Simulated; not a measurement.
A vibration from a frozen displacement in YN

Computed with DFT PBEsol, scalar-relativistic, plane waves, PAW. The runs took a 420 eV cutoff, a Γ-centred 12×12×12 mesh and Gaussian smearing (0.03 eV). No spin polarisation. Energies are free energies at this smearing, counted from the undisturbed cell; pressure is positive in compression.

Zero of the scan (as given, not relaxed at this level; it stands at -2.1 GPa):

```xyz
2
Lattice="0.0000 2.4385 2.4385 2.4385 0.0000 2.4385 2.4385 2.4385 0.0000" Properties=species:S:1:pos:R:3 pbc="T T T"
Y     0.0000    0.0000    0.0000
N     2.4385    2.4385    2.4385
```

Every Y atom is moved by x along the Cartesian unit vector (0.707, -0.707, 0.000); the cell and all other atoms stay fixed. The cell's volume is 29.00 Å³; the moved atoms weigh 88.906 u together and the others 14.007 u. Some rows repeat others by symmetry and weren't run.

```csv
x (Å),ΔE (meV/cell),total force on the moved atoms along the move (eV/Å),pressure (GPa)
-0.1000,7.96,0.1892,-1.8020
-0.0875,5.81,0.1554,-1.8879
-0.0750,4.06,0.1246,-1.9594
-0.0625,2.68,0.0966,-2.0171
-0.0500,1.63,0.0717,-2.0616
-0.0375,0.88,0.0498,-2.0938
-0.0250,0.37,0.0310,-2.1149
-0.0125,0.09,0.0147,-2.1265
0.0000,0.00,0.0000,-2.1303
0.0125,0.09,-0.0147,-2.1265
0.0250,0.37,-0.0310,-2.1149
0.0375,0.88,-0.0498,-2.0938
0.0500,1.63,-0.0717,-2.0616
0.0625,2.68,-0.0966,-2.0171
0.0750,4.06,-0.1246,-1.9594
0.0875,5.81,-0.1554,-1.8879
0.1000,7.96,-0.1892,-1.8020
```

Problem. What frequency belongs to this motion?

Solution. The force constant is k = −dF/dx = 1.177 eV/Å², from the parabola through x = -0.0125, 0 and 0.0125. In every cell the moved atoms swing against the rest, so the mass is μ = m₁m₂/(m₁ + m₂) = 12.101 u, and ν̃ = 521.5 cm⁻¹ × √(|k|/μ) = 163 cm⁻¹, at this cell's pressure of -2.1 GPa. To first order in x, and within 1 %, the force on every atom lies along the move and, within each of the two groups, in proportion to the atom's mass, so this is itself a mode at the zone centre of this cell, taken without macroscopic field (the transverse frequency in a polar insulator).

Problem. How far does the harmonic law reach?

Solution. At x = -0.100 Å, kx²/2 = 5.88 meV against the computed 7.96 meV (+35.3 %): the well stiffens in this direction at large amplitude.

Run times: 9 of the runs behind this (PBEsol single point; inputs of 2 atoms) took 1.6 to 9.3 s of wall time each (median 6.7 s), on one thread of Arm Neoverse V1 or Arm Neoverse V2. Launch command: `dft run input.yaml --threads 1 --pin off --max-ram 2560MiB --backend cpu --events-out ev --progress --plain --runs-dir out`. The hosts were shared, so the times are rough. The program was a development build.
